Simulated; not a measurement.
A 14-atom cell of ZnIn2O4 (Fd-3m) from a materials database was relaxed with 3 functionals in a PAW code, cell and atoms free, the symmetry of the start kept (meshes: PBE 4×4×4, r2SCAN 4×4×4, PBEsol 4×4×4). Calculated for a static, non-magnetic cell.

The r2SCAN result:
```cif
data_structure
_symmetry_space_group_name_H-M 'P 1'
_symmetry_Int_Tables_number 1
_cell_length_a 6.3110
_cell_length_b 6.3110
_cell_length_c 6.3110
_cell_angle_alpha 60.000
_cell_angle_beta 60.000
_cell_angle_gamma 60.000
_cell_volume 177.74
loop_
_atom_site_label
_atom_site_type_symbol
_atom_site_fract_x
_atom_site_fract_y
_atom_site_fract_z
_atom_site_occupancy
Zn1 Zn 0.25000 0.25000 0.25000 1
Zn2 Zn 0.00000 0.00000 0.00000 1
In1 In 0.62500 0.62500 0.12500 1
In2 In 0.62500 0.12500 0.62500 1
In3 In 0.12500 0.62500 0.62500 1
In4 In 0.62500 0.62500 0.62500 1
O1 O 0.38098 0.38098 0.38098 1
O2 O 0.85707 0.38098 0.38098 1
O3 O 0.38098 0.85707 0.38098 1
O4 O 0.38098 0.38098 0.85707 1
O5 O 0.86902 0.86902 0.39293 1
O6 O 0.86902 0.39293 0.86902 1
O7 O 0.86902 0.86902 0.86902 1
O8 O 0.39293 0.86902 0.86902 1
```

The symmetry is Fd-3m (No. 227, cubic); a = 8.925 Å in the conventional setting, 12.70 Å³ an atom. Zn is surrounded by 4 O at 2.02 Å; In is surrounded by 6 O at 2.18 Å; O is surrounded by 1 Zn at 2.02 Å and 3 In at 2.18 Å.

**Question.** How does the cell change with PBEsol?

**Answer.** a = 8.922 Å; the volume differs by -0.1 % from r2SCAN's. Zn is surrounded by 4 O at 2.02 Å; In is surrounded by 6 O at 2.18 Å; O is surrounded by 1 Zn at 2.02 Å and 3 In at 2.18 Å.

**Question.** What lattice does PBE give?

**Answer.** a = 9.044 Å; the volume differs by +4.1 % from r2SCAN's. Zn is surrounded by 4 O at 2.05 Å; In is surrounded by 6 O at 2.21 Å; O is surrounded by 1 Zn at 2.05 Å and 3 In at 2.21 Å.

**Question.** Held at the r2SCAN cell, what mean stress does PBE find, and does its sign point to its own minimum?

**Answer.** Yes. PBE +6.18 GPa, and its relaxed volume is +4.1 % from r2SCAN's. Compression counts positive, so a positive stress asks for a larger cell.

Wall time of the runs with 14 atoms in the input: PBE band structure, 4.7 s; PBEsol relaxation, 8 s; PBE relaxation, 11 s; r2SCAN relaxation, 17 s. They ran on one NVIDIA H100 GPU, with 2 threads of AMD EPYC 7R13 (Zen 3). This isn't a like-for-like benchmark. The hosts were shared, and the program was a development build.
